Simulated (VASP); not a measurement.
# TlCl: RPA energy, by functional

TlCl, Pm-3m (no. 221), 2 atoms in the cell.

| Functional | RPA correlation energy, extrapolated (eV) | RPA correlation energy without the interpolated long-wave part (eV) | Correlation energy at the largest cutoff (eV) | Total energy with exact exchange and no correlation (eV) | Total energy in the RPA (eV) |
|---|---|---|---|---|---|
| PBE | -27.633 | -27.194 | -25.594 | -11.362 | -38.995 |
| PBEsol | -27.698 | -27.252 | -25.670 | -11.276 | -38.974 |
| r2SCAN | -26.669 | -26.251 | -24.708 | -11.557 | -38.226 |
| HSE06 | -25.978 | -25.573 | -24.023 | -11.687 | -37.665 |
| PBE0 | -25.550 | -25.162 | -23.618 | -11.680 | -37.230 |
| HF | -21.043 | -20.747 | -19.362 | -12.048 | -33.092 |

Limits: The cell's absolute correlation energy isn't converged; only differences at like settings carry meaning.

## Input of the first row

INCAR.step1:
```
SYSTEM = TlCl
ISMEAR = 0 ; SIGMA = 0.05
EDIFF = 1E-8 ; PREC = Accurate
LASPH = .TRUE. ; LREAL = .FALSE.
LCHARG = .FALSE. ; ENCUT = 300
GGA = PE ; LWAVE = .TRUE.
ALGO = Normal
```

INCAR.step2:
```
SYSTEM = TlCl
ISMEAR = 0 ; SIGMA = 0.05
EDIFF = 1E-8 ; PREC = Accurate
LASPH = .TRUE. ; LREAL = .FALSE.
LCHARG = .FALSE. ; ENCUT = 300
GGA = PE ; ALGO = Eigenval
NELM = 1 ; LWAVE = .FALSE.
PRECFOCK = Fast ; LHFCALC = .TRUE.
AEXX = 1.0 ; ALDAC = 0.0
AGGAC = 0.0 ; HFRCUT = -1
```

INCAR.step3:
```
SYSTEM = TlCl
ISMEAR = 0 ; SIGMA = 0.05
EDIFF = 1E-8 ; PREC = Accurate
LASPH = .TRUE. ; LREAL = .FALSE.
LCHARG = .FALSE. ; ENCUT = 300
GGA = PE ; ALGO = Exact
NELM = 1 ; NBANDS = 691
LWAVE = .TRUE.
```

INCAR.step4:
```
SYSTEM = TlCl
ISMEAR = 0 ; SIGMA = 0.05
EDIFF = 1E-8 ; PREC = Accurate
LASPH = .TRUE. ; LREAL = .FALSE.
LCHARG = .FALSE. ; ENCUT = 300
GGA = PE ; ALGO = ACFDT
NOMEGA = 12 ; NBANDS = 692
LWAVE = .FALSE. ; PRECFOCK = Fast
ESF_SPLINES = .TRUE.
```

KPOINTS:
```
k-points
0
Gamma
  2 2 2
```

POSCAR:
```
TlCl
1.0
    3.8340000000      0.0000000000      0.0000000000
    0.0000000000      3.8340000000      0.0000000000
    0.0000000000      0.0000000000      3.8340000000
Tl Cl
1 1
Direct
    0.0000000000      0.0000000000      0.0000000000
    0.5000000000      0.5000000000      0.5000000000
```

Commands (each step's output is kept before the next begins):
```
cat potpaw_PBE.64/Tl_d_GW/POTCAR potpaw_PBE.64/Cl_GW/POTCAR > POTCAR
cp INCAR.step1 INCAR
mpirun -np 4 vasp_std > vasp.out
cp INCAR.step2 INCAR
mpirun -np 4 vasp_std > vasp.out
cp INCAR.step3 INCAR
mpirun -np 4 vasp_std > vasp.out
cp INCAR.step4 INCAR
mpirun -np 4 vasp_std > vasp.out
```

Changes of row 3 against the first:
```
(steps 1 and 3)
- GGA = PE
+ METAGGA = R2SCAN
+ LMIXTAU = True
```

VASP 6.6.1 took 46 s on 4 cores (Intel Xeon Platinum 8259CL @ 2.50GHz (Skylake/Cascade Lake)), a shared host.
